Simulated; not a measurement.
EuGa4:

```
CELL_PARAMETERS angstrom
-2.21000 2.21000 5.36000
2.21000 -2.21000 5.36000
2.21000 2.21000 -5.36000
ATOMIC_POSITIONS crystal
Eu 0.00000 0.00000 0.00000
Ga 0.62000 0.62000 0.00000
Ga 0.38000 0.38000 0.00000
Ga 0.25000 0.75000 0.50000
Ga 0.75000 0.25000 0.50000
```

Alike in all runs: program unnamed; functional PBEsol; potentials or basis built-in PAW; cutoff 420 eV (not typed: the program's choice for these potentials); k mesh 9 × 9 × 9; occupations fermi-dirac, width 0.05 eV.

The same cell was started in several ways:

| start | free energy over the lowest (meV/atom) | net moment (μB) | site or absolute moments (μB) | gap |
| --- | --- | --- | --- | --- |
| collinear spin, ferromagnetic start of up to 7 μB | 0.0 | 6.87 | Eu +6.80; Ga -0.02 | none (metal or under the smearing width) |
| no spin polarisation | 1405.5 | - | - | none (metal or under the smearing width) |
| collinear spin, random start of up to 8.04 μB | 0.0 | -6.87 | Eu -6.80; Ga +0.02 | none (metal or under the smearing width) |
| collinear spin, ferromagnetic start of up to 8.5 μB | 0.0 | 6.87 | Eu +6.80; Ga -0.02 | none (metal or under the smearing width) |

Allowing spin polarisation gains 1405 meV/atom. A still lower state may exist.

Caveats: without U or exact exchange the f levels are misplaced, which can close gaps and shift moments and volumes; spin-orbit coupling is left out, which moves the levels of the heavy elements (some runs).

Time and hardware: 4 timed runs behind this (PBEsol single point; inputs of 5 atoms) took 16 to 49 s of wall time each, on 2 threads of Arm Neoverse V2. Launch command: `dft run input.yaml --threads 2 --pin off --max-ram 5632MiB --backend cpu --events-out ev --progress --plain --runs-dir out`. The hosts were shared, and the program was a development build.
